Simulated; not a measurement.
Geometry optimisation: input, command and trajectory.

```yaml
crystal:
  lattice:
    - [6.5113103104, -1.9308597308, 0.0077663527]
    - [6.5113103104, 1.9308597308, 0.0077663527]
    - [-0.054118071, 0.0, 4.0218086396]
  atoms:
    - { symbol: Nb, position: [0.8536457125, 0.8536457125, 0.9334866509] }
    - { symbol: Nb, position: [0.1463542875, 0.1463542875, 0.0665133491] }
    - { symbol: O, position: [0.8512102737, 0.8512102737, 0.4879447918] }
    - { symbol: O, position: [0.1487897263, 0.1487897263, 0.5120552082] }
    - { symbol: O, position: [0.0, 0.0, 0.0] }
    - { symbol: O, position: [0.684790852, 0.684790852, 0.0039708324] }
    - { symbol: O, position: [0.315209148, 0.315209148, 0.9960291676] }
basis:
  ecutwfc: 500
kpoints:
  mp_grid: { grid: [6, 6, 6] }
hamiltonian:
  xc: r2scan
scf:
  occupations: { method: gaussian, width: 0.02 }
output:
  forces: true
  stress: true
  eigenvalues: true
relax:
  adjacent_minimum: "off"
  f_tol: 0.01
  max_steps: 30
  cell: { stress_tol: 0.1, fix: [volume] }
```

```bash
dft run input.yaml --threads 2 --pin off --max-ram 5120MiB --backend cpu --events-out ev --progress --plain --runs-dir out
```

These are results of DFT r2SCAN, scalar-relativistic, plane waves, PAW, not measurements.

The volume is held at 1.03 times that of the relaxed cell.

Of 8 frames 7 are shown, positions in Å and forces in eV/Å; the SCF threshold varies from step to step. Steps run on the plane waves of an earlier cell, with a Pulay correction in the pressure. The basis is chosen afresh for the last frame, the zero of the energies, and at times for earlier ones too; energy and pressure step there, also at an unchanged geometry.

```xyz
7
Lattice="6.5113 -1.9309 0.0078 6.5113 1.9309 0.0078 -0.0541 0.0000 4.0218" Properties=species:S:1:pos:R:3:forces:R:3 pbc="T T T" step=1 free_energy_over_end_meV_per_atom=2.52 pressure_GPa=-5.96
Nb   11.0662    0.0000    3.7676    0.0778    0.0000   -0.3921
Nb    1.9023    0.0000    0.2698   -0.0778    0.0000    0.3921
O    11.0586    0.0000    1.9756    0.0087    0.0000    0.5836
O     1.9099    0.0000    2.0617   -0.0087    0.0000   -0.5836
O     0.0000    0.0000    0.0000    0.0000    0.0000    0.0000
O     8.9176    0.0000    0.0266    0.0371    0.0000    0.0601
O     4.0509    0.0000    4.0107   -0.0371    0.0000   -0.0601
7
Lattice="6.5112 -1.9299 0.0087 6.5112 1.9299 0.0087 -0.0536 0.0000 4.0239" Properties=species:S:1:pos:R:3:forces:R:3 pbc="T T T" step=2 free_energy_over_end_meV_per_atom=0.91 pressure_GPa=-4.85
Nb   11.0682    0.0000    3.7915   -0.0039    0.0000   -0.2770
Nb    1.9005    0.0000    0.2497    0.0039    0.0000    0.2770
O    11.0613    0.0000    2.0100    0.0044    0.0000    0.2059
O     1.9075    0.0000    2.0312   -0.0044    0.0000   -0.2059
O     0.0000    0.0000    0.0000    0.0000    0.0000    0.0000
O     8.9208    0.0000    0.0263   -0.0045    0.0000   -0.0199
O     4.0480    0.0000    4.0150    0.0045    0.0000    0.0199
7
Lattice="6.5100 -1.9290 0.0121 6.5100 1.9290 0.0121 -0.0515 0.0000 4.0264" Properties=species:S:1:pos:R:3:forces:R:3 pbc="T T T" step=3 free_energy_over_end_meV_per_atom=0.52 pressure_GPa=-4.55
Nb   11.0687    0.0000    3.7934   -0.0030    0.0000   -0.1518
Nb    1.8998    0.0000    0.2571    0.0030    0.0000    0.1518
O    11.0626    0.0000    2.0176   -0.0021    0.0000    0.0922
O     1.9059    0.0000    2.0330    0.0021    0.0000   -0.0922
O     0.0000    0.0000    0.0000    0.0000    0.0000    0.0000
O     8.9190    0.0000    0.0321    0.0040    0.0000   -0.0206
O     4.0495    0.0000    4.0185   -0.0040    0.0000    0.0206
7
Lattice="6.4918 -1.9253 0.0117 6.4918 1.9253 0.0117 -0.0516 0.0000 4.0456" Properties=species:S:1:pos:R:3:forces:R:3 pbc="T T T" step=4 free_energy_over_end_meV_per_atom=0.04 pressure_GPa=-3.91
Nb   11.0366    0.0000    3.7909   -0.0126    0.0000    0.0246
Nb    1.8953    0.0000    0.2781    0.0126    0.0000   -0.0246
O    11.0323    0.0000    2.0246   -0.0001    0.0000   -0.0488
O     1.8997    0.0000    2.0444    0.0001    0.0000    0.0488
O     0.0000    0.0000    0.0000    0.0000    0.0000    0.0000
O     8.8938    0.0000    0.0338    0.0067    0.0000   -0.0115
O     4.0381    0.0000    4.0353   -0.0067    0.0000    0.0115
7
Lattice="6.4838 -1.9267 0.0112 6.4838 1.9267 0.0112 -0.0518 0.0000 4.0475" Properties=species:S:1:pos:R:3:forces:R:3 pbc="T T T" step=5 free_energy_over_end_meV_per_atom=0.03 pressure_GPa=-3.94
Nb   11.0195    0.0000    3.7900    0.0621    0.0000    0.0084
Nb    1.8963    0.0000    0.2799   -0.0621    0.0000   -0.0084
O    11.0160    0.0000    2.0234   -0.0039    0.0000   -0.0267
O     1.8998    0.0000    2.0464    0.0039    0.0000    0.0267
O     0.0000    0.0000    0.0000    0.0000    0.0000    0.0000
O     8.8818    0.0000    0.0331    0.0167    0.0000   -0.0080
O     4.0339    0.0000    4.0368   -0.0167    0.0000    0.0080
7
Lattice="6.4797 -1.9272 0.0059 6.4797 1.9272 0.0059 -0.0550 0.0000 4.0492" Properties=species:S:1:pos:R:3:forces:R:3 pbc="T T T" step=6 free_energy_over_end_meV_per_atom=0.00 pressure_GPa=-3.98
Nb   11.0105    0.0000    3.7790   -0.0239    0.0000    0.0037
Nb    1.8939    0.0000    0.2820    0.0239    0.0000   -0.0037
O    11.0073    0.0000    2.0121    0.0035    0.0000    0.0007
O     1.8970    0.0000    2.0489   -0.0035    0.0000   -0.0007
O     0.0000    0.0000    0.0000    0.0000    0.0000    0.0000
O     8.8768    0.0000    0.0264   -0.0048    0.0000    0.0038
O     4.0276    0.0000    4.0346    0.0048    0.0000   -0.0038
7
Lattice="6.4824 -1.9263 0.0067 6.4824 1.9263 0.0067 -0.0546 0.0000 4.0492" Properties=species:S:1:pos:R:3:forces:R:3 pbc="T T T" step=8 free_energy_over_end_meV_per_atom=0.00 pressure_GPa=-3.97
Nb   11.0157    0.0000    3.7810    0.0010    0.0000    0.0002
Nb    1.8946    0.0000    0.2816   -0.0010    0.0000   -0.0002
O    11.0131    0.0000    2.0141   -0.0004    0.0000    0.0001
O     1.8971    0.0000    2.0485    0.0004    0.0000   -0.0001
O     0.0000    0.0000    0.0000    0.0000    0.0000    0.0000
O     8.8809    0.0000    0.0275   -0.0007    0.0000    0.0002
O     4.0294    0.0000    4.0352    0.0007    0.0000   -0.0002
```

The run took 77 s on 2 threads of Intel(R) Xeon(R) 6975P-C (Granite Rapids), with other jobs on the host, peak memory 0.88 GiB.